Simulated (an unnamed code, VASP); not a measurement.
## Al2Cu, level by level in two programs

```
Cu Al
1.0
    -1.98889    1.98889    2.79289
     1.98889   -1.98889    2.79289
     1.98889    1.98889   -2.79289
Cu Al
1 2
Direct
  0.50000 0.50000 0.00000
  0.25000 0.75000 0.50000
  0.75000 0.25000 0.50000
```

The cell comes from a database or a generator and needn't be the stable form of this composition.

Single points on this cell with VASP 6.6.1 and the unnamed code. Each row is one pair of runs. Alike in all rows: spin: off; k mesh: 9 × 9 × 9; smearing: fermi-dirac, width 0.05 eV.

```tsv
level	VASP's potentials, cutoff	unnamed code's potentials, cutoff	gap on the k mesh at the Fermi level (eV), VASP	gap on the k mesh at the Fermi level (eV), the unnamed code	pressure (GPa), VASP	pressure (GPa), the unnamed code	largest component of the traceless stress (GPa), VASP	largest component of the traceless stress (GPa), the unnamed code
PBE	VASP PAW PBE potentials, release 64 (Cu, Al), 520 eV	unnamed-code PAW, 420 eV	none	none	10.8	10.6	0.09	0.11
LDA	VASP PAW LDA potentials, release 64 (Cu, Al), 520 eV	unnamed-code PAW, 420 eV	none	none	4.5	3.7	0.12	0.13
r2SCAN	VASP PAW PBE potentials, release 64 (Cu, Al), 520 eV	unnamed-code PAW, 500 eV	none	none	7.7	8.0	0.10	0.12
```

Pressure (GPa): the two programs differ by at most 0.78; largest component of the traceless stress (GPa): the two programs differ by at most 0.016.

A gap of «none» marks a metal or a gap that the smearing closes.

Caveats: the PAW data sets were made with another functional, which shifts forces and pressure a little (VASP); the PAW data sets come from PBE, with cores solved anew for the run's functional, which leaves a small shift of forces and pressure (unnamed code).

Wall times: PBE single point in the unnamed code, 1.7 s on 2 threads; LDA single point in the unnamed code, 2.9 s on 2 threads; r2SCAN single point in the unnamed code, 5 s on 2 threads. They ran on various Arm Neoverse and Intel Xeon processors. The hosts were shared, and the unnamed code was a development build.
